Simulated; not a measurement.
Start of a relaxation, 1 H2O a cell, flat, over a top S site (MoS2, R3m (No. 160), (0 0 1) face):

```xyz
15
Lattice="6.3059 0.0000 0.0000 -3.1529 5.4611 0.0000 0.0000 0.0000 21.1272" Properties=species:S:1:pos:R:3 pbc="T T T"
S     3.1529    1.8204    8.0000
S     1.5765    4.5509    8.0000
S     0.0000    1.8204    8.0000
S    -1.5765    4.5509    8.0000
Mo    1.5765    0.9102    9.5680
Mo    0.0000    3.6407    9.5680
Mo    4.7294    0.9102    9.5680
Mo    3.1529    3.6407    9.5680
S     3.1529    1.8204   11.1360
S     1.5765    4.5509   11.1360
S     0.0000    1.8204   11.1360
S    -1.5765    4.5509   11.1360
O     3.1529    1.8204   13.9560
H     2.4373    1.1360   13.9560
H     2.6696    2.6847   13.9560
```

Theory: DFT PBE+D3(BJ), scalar-relativistic, plane waves, PAW. Settings: cutoff 420 eV, Γ-centred mesh 3×3×1 on the computed 15-atom cell, Gaussian smearing of 0.05 eV; no spin polarisation. The cell repeats along c with a dipole correction in the vacuum.

Atoms 1, 2, 3, 4 (counted from 1) are held. The cell is fixed. Force threshold 0.04 eV/Å.

Task: Where does it end?

Result: The energy falls by 0.115 eV in 9 steps, to:

```
CELL_PARAMETERS angstrom
6.30590 0.00000 0.00000
-3.15295 5.46107 0.00000
0.00000 0.00000 21.12723
ATOMIC_POSITIONS crystal
S 0.66667 0.33333 0.37866
S 0.66667 0.83333 0.37866
S 0.16667 0.33333 0.37866
S 0.16667 0.83333 0.37866
Mo 0.33343 0.16673 0.45283
Mo 0.33337 0.66662 0.45293
Mo 0.83338 0.16666 0.45290
Mo 0.83333 0.66663 0.45285
S 0.66679 0.33336 0.52680
S 0.66672 0.83324 0.52718
S 0.16681 0.33326 0.52718
S 0.16673 0.83346 0.52716
O 0.63833 0.32320 0.68782
H 0.46670 0.20069 0.68342
H 0.63977 0.47688 0.68285
```

The end is the local minimum or symmetric point that this start leads to.

Cost: 1 run of about 4.6 core-minutes, on Arm Neoverse V2 (shared hosts).